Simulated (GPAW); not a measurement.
## SiC (Moissanite 3C): single point with PBE

**What was measured.**

“Insight into the structural, elastic and electronic properties of a new orthorhombic 6O-SiC polytype”, 2020, pmc:7200658 quotes, for a bulk crystal of SiC: band gap 2.4 eV (indirect).

The system is SiC (Moissanite 3C).

```xyz
2
Lattice="0.0000 2.1790 2.1790 2.1790 0.0000 2.1790 2.1790 2.1790 0.0000" Properties=species:S:1:pos:R:3 pbc="T T T"
Si    0.0000    0.0000    0.0000
C     3.2685    3.2685    3.2685
```

```json
{
 "Program": "GPAW 26.7.0",
 "Task": "single point",
 "Functional": "PBE",
 "Potentials or basis": "GPAW PAW data sets (gpaw-data 1.2.1)",
 "Cutoff": "800 eV",
 "Basis": "pw",
 "k mesh": "10 × 10 × 10",
 "Occupations": "gaussian, width 0.029 eV",
 "Spin": "no spin polarisation",
 "Maxiter": "150"
}
```

```json
{"Pressure": "4.5 GPa", "Band gap on the k mesh": "1.35 eV, indirect (least direct gap 4.54 eV)"}
```

Levels at points of the mesh, in eV from the valence-band top:
```csv
k point,band 1,band 2,band 3,band 4,band 5,band 6,band 7
"(0.00, 0.00, 0.00)",-15.41,0.00,0.00,0.00,6.26,7.30,7.30
"(0.50, 0.50, 0.00)",-10.40,-7.80,-3.19,-3.19,1.35,4.31,14.03
"(0.50, 0.50, 0.50)",-11.85,-8.55,-1.05,-1.05,5.43,7.22,7.22
```

Run time: 9.7 s on 1 thread of Intel(R) Xeon(R) Platinum 8488C (Sapphire Rapids), on a shared host, peak memory 0.15 GiB.

Against the measured gap of SiC, 2.4 eV (indirect; quoted in “Insight into the structural, elastic and electronic properties of a new orthorhombic 6O-SiC polytype”, 2020, pmc:7200658), the calculated 1.35 eV is off by -1.05 eV. The value is that of PBE on a finite k mesh, which can miss the band edges, without temperature or zero-point motion. Semilocal functionals fall short of measured gaps as a rule.
